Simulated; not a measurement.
Runs of the program on CdSe. It takes space group F-43m (No. 216, cubic). Conventional cell: a = 6.141 Å, b = 6.141 Å, c = 6.141 Å, α = 90.00°, β = 90.00°, γ = 90.00°. Around Cd (site symmetry -43m) lie 4 Se at 2.66 Å. Around Se (site symmetry -43m) lie 4 Cd at 2.66 Å. Measurements of this composition are mostly on another form, of space group No. 186.

| task | level | potentials or basis | spin | cell | k mesh | cutoff (eV) | smearing | other functionals evaluated on the density | phonons | basis error allowed | other keys | mesh quality | gap on the mesh (eV) | pressure (GPa) | moment (μB) |
| --- | --- | --- | --- | --- | --- | --- | --- | --- | --- | --- | --- | --- | --- | --- | --- |
| density of states | PBE+D3(BJ)+ATM | all-electron LAPW, scalar-relativistic | collinear, random start | as given | 8 × 8 × 8 | 266 | fermi-dirac 0.025 eV | - | - | 0.001 eV/atom | - | not flagged | 0.55 | -0.5 | 0.00 |
| single point | PBE | all-electron LAPW, scalar-relativistic | off | as given | 4 × 4 × 4 | 233 | fermi-dirac 0.03 eV | - | - | 0.003 eV/atom | - | coarse | 0.54 | 1.5 | - |
| single point | PBE+D3(BJ) | all-electron LAPW, scalar-relativistic | off | volume scaled by 1.15 | 8 × 8 × 8 | 236 | gaussian 0.15 eV | revPBE, PBE, RPBE | - | 0.001 eV/atom | - | not flagged | (c) | -5.4 | - |
| band structure | PBEsol+D4 | all-electron LAPW, relativistic spinors | SOC, no magnetisation | as given | 6 × 6 × 6 | 266 | fixed | - | - | 0.001 eV/atom | - | not flagged | 0.30 | (b) | - |
| single point | PBE | all-electron LAPW, scalar-relativistic | off | as given | 5 × 5 × 5 | 245 | fermi-dirac 0.02 eV | - | - | 0.002 eV/atom | - | not flagged | 0.55 | 1.4 | - |
| single point | RPBE+D3(BJ) | all-electron PAW datasets made for the crystal | collinear, ferromagnetic start | cell stretched | 8 × 8 × 8 | 240 | tetrahedron | - | - | - | scf.occupations.method = cold; scf.occupations.width = 0.05; … | not flagged | (d) | (a) | 0.00 |
| phonons | LDA | all-electron PAW datasets made for the crystal | off | as given | 8 × 8 × 8 | 270 | fermi-dirac 0.05 eV | - | method dfpt | - | - | not flagged | 0.27 | - | - |
| band structure | r2SCAN+D4 | all-electron LAPW, inner shells corrected to Dirac's equation | collinear, random start | atoms moved at random, drawn with an rms of 0.02 Å | 8 × 8 × 8 | 271 | cold 0.01 eV | - | - | 0.001 eV/atom | - | not flagged | 1.02 | -0.8 | 0.00 |

Estimate the missing entries.

(a) -8.7; (b) -2.4; (c) 0.26; (d) 0.44.

Caveats: some runs use coarse meshes; the starting moments weren't kept (some runs); with tetrahedron occupations forces and stress needn't match the slope of the energy (some runs); the program warned that the printed levels may be off, so bands, gaps and densities of states are rough (some runs).

A k mesh can miss the band edges, and rows without SOC leave out spin-orbit coupling on Cd, Se.

The runs don't all hold the same shells in valence.

Time and hardware: 8 timed runs behind this took 1.8 s to 7.8 min of wall time each (median 40 s), on one thread of AMD EPYC 9R45 (Zen 5) or Intel Xeon Platinum 8259CL (Skylake/Cascade Lake). Of these: PBE single point (2 runs, 2 atoms), 1.8 to 7 s each; PBE+D3(BJ) single point (2 atoms), 16 s; RPBE+D3(BJ) single point (2 atoms), 30 s; LDA phonon run, 54 s; PBEsol+D4 band structure with spin-orbit coupling (2 atoms), 1.7 min; r2SCAN+D4 band structure (2 atoms), 7.8 min. Launch command of the longest: `dft run input.yaml --threads 1 --pin off --max-ram 3072MiB --backend cpu --events-out ev --progress --plain --runs-dir out`. Each time covers all that its run computed. The hosts were shared, so the times are rough. The program was a development build.
